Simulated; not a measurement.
La-139 nuclear quadrupole resonance in La2SnS5

Cell: a Materials Project structure (computed, not necessarily an observed phase).

```
La Sn S
1.0
     7.98390    0.00000    0.00000
     0.00000   11.33406    0.00000
     0.00000    0.00000    4.01898
La Sn S
4 2 10
Direct
  0.57506 0.16886 0.50000
  0.42494 0.83114 0.50000
  0.07506 0.33114 0.50000
  0.92494 0.66886 0.50000
  0.50000 0.50000 0.00000
  0.00000 0.00000 0.00000
  0.68724 0.43069 0.50000
  0.31276 0.56931 0.50000
  0.18724 0.06931 0.50000
  0.81276 0.93069 0.50000
  0.85766 0.20156 0.00000
  0.14234 0.79844 0.00000
  0.50000 0.00000 0.00000
  0.00000 0.50000 0.00000
  0.64234 0.70156 0.00000
  0.35766 0.29844 0.00000
```

Atoms are numbered from 1 in the order listed; like atoms form one site, named after its first atom.

Level of theory: DFT, r2SCAN, plane waves and PAW, scalar-relativistic, 500 eV cutoff, Γ-centred 4×3×8 k-points, Fermi–Dirac smearing 0.05 eV.

La-139: I = 7/2, Q = 206.0 mb (year-2017 value). Static lattice, zero field.

**Question.** At which frequencies do the La-139 NQR lines lie?

**Answer.** For I = 7/2 and η = 0 the lines are |C_Q|/14 times 1, 2 and 3; η shifts the lowest up most.

```csv
site,atoms,V_zz (10²¹ V/m²),C_Q (MHz),η,line frequencies (MHz)
La,"1, 2, 3, 4",6.59,32.8,0.20,"2.65, 4.60, 7.00"
```

Without spin–orbit coupling (the program notes it for La) the gradients can shift by some per cent, and by up to a factor of two, as the program warns. With a gap of 0.22 eV under a smearing of 0.05 eV the band edges are partly filled, so small gradients can hang on the smearing and the k-mesh.

Run time: the run behind this (16 atoms in its input) took 1.7 min of wall time on one thread of Intel Xeon 6975P-C (Granite Rapids). Command: `dft run input.yaml --threads 1 --pin off --max-ram 2560MiB --backend cpu --events-out ev --progress --plain --runs-dir out`. The host was shared, and the program was a development build.
